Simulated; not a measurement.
The following input was run with an electronic-structure code.

```yaml
crystal:
  lattice:
    - [3.2007082583, 0.0, 0.0]
    - [-1.6003541291, 2.7718946618, 0.0]
    - [0.0, 0.0, 6.1771362384]
  atoms:
    - { symbol: V, position: [0.0, 0.0, 0.0] }
    - { symbol: V, position: [0.0, 0.0, 0.5] }
    - { symbol: S, position: [0.3333333333, 0.6666666667, 0.25] }
    - { symbol: S, position: [0.6666666667, 0.3333333333, 0.75] }
basis:
  ecutwfc: 420
kpoints:
  mp_grid: { grid: [12, 12, 8] }
hamiltonian:
  xc: pbe
scf:
  occupations: { method: gaussian, width: 0.1 }
output:
  forces: true
  stress: true
  eigenvalues: true
relax:
  adjacent_minimum: "off"
  f_tol: 0.01
  max_steps: 30
  cell: { stress_tol: 0.1, fix: [volume] }
```

Run as
```bash
dft run input.yaml --threads 1 --pin off --max-ram 2560MiB --backend cpu --events-out ev --progress --plain --runs-dir out
```

These are results of DFT PBE, scalar-relativistic, plane waves, PAW, not measurements.

Abridged output:

```
Pseudopotentials: kind: paw
Pseudopotential: V, paw, valence charge 13, recommended cutoff 420 eV (normal)
Pseudopotential: S, paw, valence charge 6, recommended cutoff 420 eV (normal)
Functional definition: PBE
Crystal: 4 atoms, lattice volume = 54.804 Å³
Basis set: ecut = 420 eV, 1089 PW (Γ), exchange–correlation on 48×48×90 points (8 copies of the dense FFT grid, shifted against one another)
Bands: 23, of which v1, the nominal top of the filled ones, is band 19 counted from 1 (18 counted from 0)
Symmetry: 24 space group operations
Space group: P63/mmc (ITA 194), of the structure as read, at distance tolerance 3.8e-5 Å
k-points: 95 of 1152
Initial density: superposition of atomic densities (neutral atoms: chi_scale 0, normalization atom), corrected by the library's trained network
Initial wavefunctions: pseudopotential atomic-orbital guess
Functional: x = pbe(κ = 0.804, μ = 0.21951497), c = pbe(β = 0.06672455)
SCF iter   1: F=—  HF=-7632.503917 eV  |F-HF|=—  |Δ(HF+E_count)|=         —  Δρ=2.77e-3  dr2=2.14e-3  ethr=1.77e-3  ⟨swp⟩=5.1  Hψ=8726  notcnv=0
SCF iter   2: F=—  HF=-7632.503028 eV  |F-HF|=—  |Δ(HF+E_count)|=   8.89e-4  Δρ=1.38e-3  dr2=3.54e-4  ethr=5.62e-6  ⟨swp⟩=2.0  Hψ=3952  notcnv=0
SCF iter   3: F=—  HF=-7632.503557 eV  |F-HF|=—  |Δ(HF+E_count)|=   5.29e-4  Δρ=4.23e-4  dr2=3.74e-5  ethr=9.30e-7  ⟨swp⟩=2.4  Hψ=3243  notcnv=0
SCF iter   4: F=—  HF=-7632.503594 eV  |F-HF|=—  |Δ(HF+E_count)|=   3.62e-5  Δρ=6.23e-5  dr2=1.47e-6  ethr=9.84e-8  ⟨swp⟩=2.0  Hψ=3110  notcnv=0
SCF iter   5: F=—  HF=-7632.503595 eV  |F-HF|=—  |Δ(HF+E_count)|=   1.25e-6  Δρ=1.94e-5  dr2=1.26e-7  ethr=3.87e-9  ⟨swp⟩=2.0  Hψ=3013  notcnv=0
SCF iter   6: F=-7632.503595 eV  HF=-7632.503595 eV  |F-HF|=3.65e-9  |Δ(HF+E_count)|=   3.74e-8  Δρ=6.23e-6  dr2=2.10e-8  ethr=2.63e-10  ⟨swp⟩=4.4  Hψ=6800  notcnv=0
SCF 1 converged in 6 iterations: F = -7632.503595 eV  dr2 = 2.10e-8
relax step   1: F+E_penalty+E_count = -7632.50359491 eV  Δ(F+E_penalty+E_count) = +0.000e0 eV  max|allowed force component| = 3.816e-17 eV/Å  Δτ_max = 0.0000 Å  P = -4.592 GPa  Ω = 54.804 Å³  fix = [volume]  reactions: volume -4.592 GPa (6 SCF iters, dr2 threshold 1.00e-7 eV, accepted)
Initial density: handed on by an earlier stage of this run
Initial wavefunctions: those handed on with the density
SCF iter   1: F=—  HF=-7632.504439 eV  |F-HF|=—  |Δ(HF+E_count)|=         —  Δρ=1.05e-3  dr2=6.41e-4  ethr=1.68e-6  ⟨swp⟩=2.1  Hψ=12426  notcnv=0
SCF iter   2: F=—  HF=-7632.504284 eV  |F-HF|=—  |Δ(HF+E_count)|=   1.55e-4  Δρ=4.94e-4  dr2=2.00e-4  ethr=1.68e-6  ⟨swp⟩=1.6  Hψ=2278  notcnv=0
SCF iter   3: F=—  HF=-7632.504208 eV  |F-HF|=—  |Δ(HF+E_count)|=   7.67e-5  Δρ=1.63e-4  dr2=2.44e-5  ethr=5.27e-7  ⟨swp⟩=2.6  Hψ=3127  notcnv=0
SCF iter   4: F=—  HF=-7632.504199 eV  |F-HF|=—  |Δ(HF+E_count)|=   8.18e-6  Δρ=5.86e-5  dr2=1.65e-6  ethr=6.41e-8  ⟨swp⟩=2.0  Hψ=3195  notcnv=0
SCF iter   5: F=-7632.504199 eV  HF=-7632.504199 eV  |F-HF|=3.42e-8  |Δ(HF+E_count)|=   2.12e-7  Δρ=2.10e-5  dr2=1.14e-7  ethr=4.35e-9  ⟨swp⟩=2.6  Hψ=3678  notcnv=0
SCF iter   6: F=-7632.504199 eV  HF=-7632.504199 eV  |F-HF|=5.82e-11  |Δ(HF+E_count)|=   4.14e-8  Δρ=2.88e-6  dr2=3.07e-9  ethr=3.01e-10  ⟨swp⟩=2.0  Hψ=7458  notcnv=0
SCF 2 converged in 6 iterations: F = -7632.504199 eV  dr2 = 3.07e-9
relax step   2: F+E_penalty+E_count = -7632.50419923 eV  Δ(F+E_penalty+E_count) = -6.043e-4 eV  max|allowed force component| = 1.966e-17 eV/Å  Δτ_max = 0.0000 Å  P = -4.359 GPa  Ω = 54.804 Å³  energy of the carried Pulay correction = +1.051e-5 eV  fix = [volume]  reactions: volume -4.359 GPa (6 SCF iters, dr2 threshold 4.00e-7 eV, accepted)
SCF iter   1: F=—  HF=-7632.504424 eV  |F-HF|=—  |Δ(HF+E_count)|=         —  Δρ=3.51e-4  dr2=7.13e-5  ethr=1.91e-7  ⟨swp⟩=2.3  Hψ=12239  notcnv=0
SCF iter   2: F=—  HF=-7632.504401 eV  |F-HF|=—  |Δ(HF+E_count)|=   2.30e-5  Δρ=1.65e-4  dr2=2.23e-5  ethr=1.88e-7  ⟨swp⟩=1.5  Hψ=2276  notcnv=0
SCF iter   3: F=—  HF=-7632.504393 eV  |F-HF|=—  |Δ(HF+E_count)|=   7.84e-6  Δρ=5.55e-5  dr2=2.81e-6  ethr=5.87e-8  ⟨swp⟩=2.5  Hψ=3075  notcnv=0
SCF iter   4: F=-7632.504392 eV  HF=-7632.504393 eV  |F-HF|=1.19e-7  |Δ(HF+E_count)|=   9.54e-7  Δρ=2.02e-5  dr2=1.98e-7  ethr=7.38e-9  ⟨swp⟩=2.0  Hψ=3181  notcnv=0
SCF iter   5: F=-7632.504393 eV  HF=-7632.504393 eV  |F-HF|=4.33e-9  |Δ(HF+E_count)|=   2.78e-8  Δρ=7.31e-6  dr2=1.36e-8  ethr=5.21e-10  ⟨swp⟩=2.5  Hψ=3708  notcnv=0
SCF iter   6: F=-7632.504393 eV  HF=-7632.504393 eV  |F-HF|=6.37e-12  |Δ(HF+E_count)|=   5.04e-9  Δρ=9.62e-7  dr2=3.38e-10  ethr=3.58e-11  ⟨swp⟩=1.0  Hψ=5843  notcnv=0
SCF 3 converged in 6 iterations: F = -7632.504393 eV  dr2 = 3.38e-10
relax step   3: F+E_penalty+E_count = -7632.50439251 eV  Δ(F+E_penalty+E_count) = -1.933e-4 eV  max|allowed force component| = 2.660e-17 eV/Å  Δτ_max = 0.0000 Å  P = -4.438 GPa  Ω = 54.804 Å³  energy of the carried Pulay correction = +7.015e-6 eV  fix = [volume]  reactions: volume -4.438 GPa (6 SCF iters, dr2 threshold 3.85e-7 eV, accepted)
Initial wavefunctions: pseudopotential atomic-orbital guess (no wavefunctions were taken with the density)
SCF iter   1: F=—  HF=-7632.504382 eV  |F-HF|=—  |Δ(HF+E_count)|=         —  Δρ=4.65e-5  dr2=2.61e-8  ethr=6.48e-8  ⟨swp⟩=3.0  Hψ=14992  notcnv=0
SCF iter   2: F=—  HF=-7632.504385 eV  |F-HF|=—  |Δ(HF+E_count)|=   2.37e-6  Δρ=2.36e-5  dr2=6.80e-9  ethr=6.86e-11  ⟨swp⟩=2.0  Hψ=3593  notcnv=0
SCF iter   3: F=-7632.504386 eV  HF=-7632.504386 eV  |F-HF|=2.91e-11  |Δ(HF+E_count)|=   1.34e-6  Δρ=3.06e-7  dr2=2.21e-11  ethr=1.79e-11  ⟨swp⟩=1.0  Hψ=2185  notcnv=0
SCF iter   4: F=-7632.504386 eV  HF=-7632.504386 eV  |F-HF|=0.00e0  |Δ(HF+E_count)|=  4.64e-11  Δρ=1.31e-7  dr2=4.40e-12  ethr=1.00e-12  ⟨swp⟩=1.0  Hψ=2185  notcnv=0
SCF iter   5: F=-7632.504386 eV  HF=-7632.504386 eV  |F-HF|=0.00e0  |Δ(HF+E_count)|=  2.73e-12  Δρ=2.61e-8  dr2=3.45e-13  ethr=1.00e-12  ⟨swp⟩=1.0  Hψ=2185  notcnv=0
SCF iter   6: F=-7632.504386 eV  HF=-7632.504386 eV  |F-HF|=0.00e0  |Δ(HF+E_count)|=  3.64e-12  Δρ=1.21e-8  dr2=6.85e-14  ethr=1.00e-12  ⟨swp⟩=1.0  Hψ=2185  notcnv=0
SCF iter   7: F=-7632.504386 eV  HF=-7632.504386 eV  |F-HF|=3.64e-12  |Δ(HF+E_count)|=  1.82e-12  Δρ=4.59e-9  dr2=8.09e-15  ethr=1.00e-12  ⟨swp⟩=1.0  Hψ=4753  notcnv=0
SCF 4 converged in 7 iterations: F = -7632.504386 eV  dr2 = 8.09e-15
SCF converged after 7 iterations
Free energy (F): -7632.504386 eV
Harris-Foulkes:  -7632.504386 eV  (|F-HF|=3.64e-12)
Internal energy: -7632.487537 eV  (E = F + TS)
E sigma→0 (E₀):  -7632.495962 eV
Entropy (-TS):   -0.016849 eV (-4.212 meV/atom)
Fermi energy:    14.843129 eV
--- Per-component energies (eV) ---
  E_band       = -288.108039
  E_kinetic    = 894.525401
  E_local      = -2326.062276  (includes V_loc(G=0)·N_el)
  E_nonlocal   = -33.160336
  E_hartree    = 1047.627220
  E_xc         = -457.806938
  E_vxc        = -509.577430  (∫ρ·V_xc dr)
  E_paw        = -3428.415955  (= ΣΔE_a)
  E_vpaw       = -409.088383  (= ΣTr[D̂ρ^β])
  E_aug_tail   = 0.000547  (compensation charges beyond the density's cutoff)
  E_ewald      = -3329.195199
  E_smearing   = -0.016849  (= −TS)
--- Forces (eV/Å), atoms counted from 1 ---
  atom   1  V      0.00000000     0.00000000     0.00000000
  atom   2  V      0.00000000     0.00000000     0.00000000
  atom   3  S      0.00000000     0.00000000     0.00000000
  atom   4  S      0.00000000     0.00000000     0.00000000
--- Stress (GPa, compression-positive) ---
       -4.437098       0.000000       0.000000
        0.000000      -4.437098       0.000000
        0.000000       0.000000      -4.438650
  P = ⅓ Tr σ = -4.4376 GPa (-44.376 kbar)
--- Band table (eV; the first three rows and the last of 95) ---
  k-point 0: bands = ["-49.8217", "-49.8089", "-23.8505", "-23.6906", "-23.6207", "-23.6207", "-23.6060", "-23.6060", "-1.5542", "-0.0563", "6.3831", "10.5930", "10.5930", "11.5497", "12.1124", "13.2683", "13.2683", "13.8149", "13.8149", "14.0121", "14.0121", "15.3411", "15.3411"]
  k-point 1: bands = ["-49.8212", "-49.8094", "-23.8445", "-23.6968", "-23.6201", "-23.6201", "-23.6065", "-23.6065", "-1.5095", "-0.1331", "6.5346", "10.6429", "10.6429", "10.9896", "12.5739", "12.8549", "12.8549", "14.0461", "14.0461", "14.2324", "14.2324", "15.3349", "15.3349"]
  k-point 2: bands = ["-49.8198", "-49.8108", "-23.8274", "-23.7143", "-23.6185", "-23.6185", "-23.6081", "-23.6081", "-1.3788", "-0.3385", "6.9621", "10.1466", "10.7918", "10.7918", "12.3015", "12.3015", "13.1609", "14.1449", "14.1449", "14.6505", "14.6505", "15.3827", "15.4740"]
  k-point 94: bands = ["-49.7997", "-49.7997", "-23.7411", "-23.7411", "-23.7094", "-23.7094", "-23.7068", "-23.7068", "0.8305", "0.8305", "7.9772", "7.9772", "8.4975", "8.4975", "9.3323", "9.3323", "13.8210", "13.8210", "15.4753", "15.4753", "15.8180", "15.8180", "15.9792"]
--- Relaxed structure (3 steps of the walk, 3 accepted, 1 SCFs on fresh bases) ---
  F+E_penalty+E_count = -7632.50438597 eV   max|allowed force component| = 2.660e-17 eV/Å   (the final SCF, on the basis selected at the relaxed cell)
  cell:  # Å, volume = 54.8037 Å³
    - [3.20697092, 0.0, 0.0]
    - [-1.60348546, 2.77731829, 0.0]
    - [0.0, 0.0, 6.15303400]
  atoms:
    - { symbol: V, position: [0.0, 0.0, 0.0] }
    - { symbol: V, position: [0.0, 0.0, 0.5] }
    - { symbol: S, position: [0.33333333, 0.66666666, 0.25] }
    - { symbol: S, position: [0.66666666, 0.33333333, 0.75000000] }
```

The relaxation met its thresholds.

The run took 66 s on 1 thread of Intel(R) Xeon(R) Processor @ 2.50GHz (Skylake/Cascade Lake), with other jobs on the host, peak memory 0.43 GiB.